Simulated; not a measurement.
Cd2SeS: the effect of functional

The system is Cd2SeS.

```
Cd Se S
1.0
     4.26881    0.00000    0.00000
    -2.13440    3.69690    0.00000
     0.00000    0.00000    6.96084
Cd Se S
2 1 1
Direct
  0.33333 0.66667 0.00964
  0.00000 0.00000 0.49023
  0.33333 0.66667 0.62575
  0.00000 0.00000 0.12238
```

The cell comes from a database or a generator and needn't be the stable form of this composition.

The cell isn't the ideal one: volume scaled by 0.98.

Alike in all runs:

```yaml
Program: an electronic-structure code
Task: single point
Potentials_or_basis: all-electron LAPW, scalar-relativistic
Cutoff: 250 eV (chosen from the basis error)
Basis_error_allowed: 0.002 eV/atom
k_mesh: 7 × 7 × 4
Occupations: fermi-dirac, width 0.05 eV
Spin: no spin polarisation
```

**Question.** One run gave: gap on the mesh 0.46 eV; pressure -4.0 GPa; largest force 0.03 eV/Å. Which functional did it use?
A. LDA
B. r2SCAN
C. PBEsol

**Answer.** A.

| functional | gap on the mesh (eV) | pressure (GPa) | largest force (eV/Å) |
| --- | --- | --- | --- |
| LDA | 0.46 | -4.0 | 0.03 |
| PBEsol | 0.60 | -2.0 | 0.04 |
| r2SCAN | 1.20 | -0.7 | 0.03 |

Wall times with 4 atoms in the input: PBEsol single point, 57 s; r2SCAN single point, 59 s; LDA single point, 60 s. They ran on 2 threads of Intel Xeon at 2.5 GHz (Skylake/Cascade Lake). The times give a sense of scale, and aren't a controlled comparison. The hosts were shared, so the times are rough. The program was a development build.
